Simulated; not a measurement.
# HfS2 (P-3m1): a series of runs, part 2 of 2

### Step 7. Band structure, PBEsol

input.yaml

```yaml
crystal:
  lattice:
    - [3.63966418, 0.0, 0.0]
    - [-1.81983209, 3.1520416411, 0.0]
    - [0.0, 0.0, 6.05556247]
  atoms:
    - { symbol: Hf, position: [0.0, 0.0, 0.0] }
    - { symbol: S, position: [0.3333333333, 0.6666666667, 0.23604795] }
    - { symbol: S, position: [0.6666666667, 0.3333333333, 0.76395205] }
kpoints:
  mp_grid: { grid: [8, 8, 5] }
  band_path:
    path:
      - [0.0, 0.0, 0.0]
      - [0.5, 0.0, 0.0]
      - [0.3333333333, 0.3333333333, 0.0]
      - [0.0, 0.0, 0.0]
      - [0.0, 0.0, 0.5]
      - [0.5, 0.0, 0.5]
      - [0.3333333333, 0.3333333333, 0.5]
      - [0.0, 0.0, 0.5]
    npoints: 6
scf:
  occupations: { method: fermi_dirac, width: 0.05 }
hamiltonian:
  xc: pbesol
  pseudopotentials:
    kind: all_electron
    lapw: { basis_error: 0.002 }
    dirac_shells: { Hf: ["4p", "4d"], S: ["2p"] }
output:
  forces: true
  stress: true
  eigenvalues: true
```

Potentials or basis: all-electron LAPW, inner shells corrected to Dirac's equation.

Command:

```console
$ dft run input.yaml --threads 2 --pin off --max-ram 8192MiB --backend cpu --events-out ev --progress --plain --runs-dir out
```

Wall time 23 s (2 threads of Intel Xeon at 2.50GHz (Skylake/Cascade Lake), shared host); peak memory 0.41 GiB.

The run converged. Its results:

| Property | Result |
| --- | --- |
| Free energy | -432350.1215 eV |
| Pressure | -1.4 GPa |
| Largest force | 0.009 eV/Å |
| Band gap on the k mesh | 1.11 eV, indirect (least direct gap 1.84 eV) |
| Band gap along the path | 1.09 eV, indirect (least direct gap 1.90 eV) |

Forces on the atoms (eV/Å):
```
Hf   0.000  0.000  0.000
S    0.000  0.000 -0.009
S    0.000  0.000  0.009
```

Stress tensor (GPa, compression positive):
```
-1.98  0.00  0.00
 0.00 -1.98  0.00
 0.00  0.00 -0.31
```

Levels at the corners of the path, in eV from the valence-band top:
```
point  band 29  band 30  band 31  band 32  band 33  band 34  band 35  band 36
    Γ    -2.78    -0.06    -0.02    -0.02     1.94     1.94     2.62     5.33
    M    -2.47    -2.43    -1.77    -1.24     1.24     3.99     4.00     6.27
    K    -3.50    -2.05    -2.05    -1.65     2.53     3.68     3.68     5.66
    Γ    -2.78    -0.06    -0.02    -0.02     1.94     1.94     2.62     5.33
    A    -2.76    -1.63    -0.12    -0.12     1.91     1.91     2.87     5.87
    L    -2.57    -2.31    -1.06    -0.91     1.09     3.98     4.03     5.70
    H    -3.65    -2.06    -1.77    -1.77     2.70     3.38     3.38     6.18
    A    -2.76    -1.63    -0.12    -0.12     1.91     1.91     2.87     5.87
```

Caveat: spin-orbit coupling is left out, which moves the levels of the heavy elements; this functional lacks dispersion, which binds the layers, so the pressure and a relaxed spacing across them are unreliable.

### Step 8. The runs side by side

| potentials or basis | spin | k mesh | cutoff (eV) | basis error allowed | gap on the mesh (eV) | pressure (GPa) | largest force (eV/Å) |
| --- | --- | --- | --- | --- | --- | --- | --- |
| all-electron LAPW, scalar-relativistic | off | 6 × 6 × 4 | 234 | 0.002 eV/atom | 1.11 | -1.4 | 0.02 |
| all-electron LAPW, relativistic spinors | SOC, no magnetisation | 6 × 6 × 4 | 234 | 0.002 eV/atom | 1.05 | -1.5 | 0.03 |
| all-electron LAPW, scalar-relativistic | off | 8 × 8 × 5 | 234 | 0.002 eV/atom | 1.11 | -1.4 | 0.01 |
| all-electron LAPW, non-relativistic | off | 8 × 8 × 5 | 231 | 0.002 eV/atom | 0.94 | 1.4 | 0.33 |
| all-electron PAW datasets made for the crystal | off | 8 × 8 × 5 | 380 | - | 1.11 | -1.4 | 0.01 |
| all-electron LAPW, inner shells corrected to Dirac's equation | off | 8 × 8 × 5 | 234 | 0.002 eV/atom | 1.11 | -1.4 | 0.01 |

Alike in all rows: task band structure; level PBEsol; cell as given; smearing fermi-dirac 0.05 eV.

Caveats: this functional lacks dispersion, which binds the layers, so the pressure and a relaxed spacing across them are unreliable; spin-orbit coupling is left out, which moves the levels of the heavy elements (some runs); relativity is left out, which matters for the heavier elements (some runs).

Compare energies only between runs with the same functional and basis.

### Step 9. Against experiment

Step 2. Against the measured gap of HfS2, 1.96 eV (indirect; quoted in “Stress-Tuned Optical Transitions in Layered 1T-MX2 (M=Hf, Zr, Sn; X=S, Se) Crystals”, 2022, pmc:9565717), the calculated 1.08 eV is off by -0.88 eV. Spin-orbit coupling on Hf is left out. The value is that of PBEsol, without temperature or zero-point motion. Semilocal functionals fall short of measured gaps as a rule. The cell is a database's relaxed one, not the measured one, which moves gaps too.

Step 3. Measured gap of HfS2: 1.96 eV (indirect; quoted in “Stress-Tuned Optical Transitions in Layered 1T-MX2 (M=Hf, Zr, Sn; X=S, Se) Crystals”, 2022, pmc:9565717). This calculation gives 1.05 eV (-0.91 eV). The value is that of PBEsol, without temperature or zero-point motion. Semilocal functionals fall short of measured gaps as a rule. The cell is a database's relaxed one, not the measured one, which moves gaps too.

Step 4. A measured gap of HfS2 is 1.96 eV (indirect; quoted in “Stress-Tuned Optical Transitions in Layered 1T-MX2 (M=Hf, Zr, Sn; X=S, Se) Crystals”, 2022, pmc:9565717); the calculated 1.09 eV misses it by -0.87 eV. Spin-orbit coupling on Hf is left out. The value is that of PBEsol, without temperature or zero-point motion. Semilocal functionals fall short of measured gaps as a rule. The cell is a database's relaxed one, not the measured one, which moves gaps too.

Step 5. Against the measured gap of HfS2, 1.96 eV (indirect; quoted in “Stress-Tuned Optical Transitions in Layered 1T-MX2 (M=Hf, Zr, Sn; X=S, Se) Crystals”, 2022, pmc:9565717), the calculated 0.91 eV is off by -1.05 eV. So large a miss can be the level of theory's own, or it may mean another phase, state or a wrong row. Spin-orbit coupling on Hf is left out. The value is that of PBEsol, without temperature or zero-point motion. Semilocal functionals fall short of measured gaps as a rule. The cell is a database's relaxed one, not the measured one, which moves gaps too.

Step 6. A measured gap of HfS2 is 1.96 eV (indirect; quoted in “Stress-Tuned Optical Transitions in Layered 1T-MX2 (M=Hf, Zr, Sn; X=S, Se) Crystals”, 2022, pmc:9565717); the calculated 1.09 eV misses it by -0.87 eV. Spin-orbit coupling on Hf is left out. The value is that of PBEsol, without temperature or zero-point motion. Semilocal functionals fall short of measured gaps as a rule. The cell is a database's relaxed one, not the measured one, which moves gaps too.

Step 7. A measured gap of HfS2 is 1.96 eV (indirect; quoted in “Stress-Tuned Optical Transitions in Layered 1T-MX2 (M= Hf, Zr, Sn; X= S, Se) Crystals”, 2022, arxiv:2210.12074); the calculated 1.09 eV misses it by -0.87 eV. Spin-orbit coupling on Hf is left out. The value is that of PBEsol, without temperature or zero-point motion. Semilocal functionals fall short of measured gaps as a rule. The cell is a database's relaxed one, not the measured one, which moves gaps too.
